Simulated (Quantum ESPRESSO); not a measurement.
Runs of Quantum ESPRESSO 7.5 on CaS (Oldhamite). It takes space group Fm-3m (No. 225, cubic). Conventional cell: a = 5.686 Å, b = 5.686 Å, c = 5.686 Å, α = 90.00°, β = 90.00°, γ = 90.00°. Ca (site symmetry m-3m) has 6 S at 2.84 Å as nearest neighbours. S (site symmetry m-3m) is surrounded by 6 Ca at 2.84 Å. 

```tsv
level	potentials or basis	k mesh	form of the LDA correlation	mesh quality	gap on the mesh (eV)	pressure (GPa)
PBEsol	GBRV 1.5 PBEsol	6 × 6 × 6, shifted	-	not flagged	-	(b)
LDA	GBRV 1.5 LDA	4 × 4 × 4	PZ81	coarse	2.13	-3.8
PBE	GBRV 1.5 PBE	6 × 6 × 6, shifted	-	not flagged	-	0.7
LDA	GBRV 1.5 LDA	8 × 8 × 8	PZ81	not flagged	2.14	-3.9
LDA	GBRV 1.5 LDA	2 × 2 × 2	PZ81	coarse	1.88	-0.6
BLYP	GBRV 1.5 PBE	6 × 6 × 6, shifted	-	not flagged	-	3.1
LDA	GBRV 1.5 LDA	10 × 10 × 10	PZ81	not flagged	2.14	-3.9
AM05	GBRV 1.5 PBE	6 × 6 × 6, shifted	-	not flagged	-	-0.9
WC	GBRV 1.5 PBE	6 × 6 × 6, shifted	-	not flagged	-	(a)
LDA	GBRV 1.5 LDA	6 × 6 × 6, shifted	PZ81	not flagged	-	-3.9
LDA	GBRV 1.5 LDA	6 × 6 × 6	PZ81	not flagged	2.14	-3.9
```

Alike in all rows: task dielectric tensor; no spin polarisation; cell as given; cutoff (eV) 612; smearing fermi-dirac 0.05 eV.

Estimate the missing entries.

(a) -1.6; (b) -1.7.

Caveats: some runs use coarse meshes; the cell is more than 3 GPa from zero pressure, which shifts response properties (some runs); on a mesh that holds Γ this program's dielectric tensor can be off by some percent beyond the error of the mesh (some runs); the potentials were made for another functional, which shifts forces and pressure (some runs).

A k mesh can miss the band edges.

Cost: 11 timed runs behind this (inputs of 2 atoms) needed 22 s to 1.7 min of wall time each (median 80 s), on one thread of Intel Xeon 6975P-C (Granite Rapids). The hosts were shared with other jobs, which can slow a run.
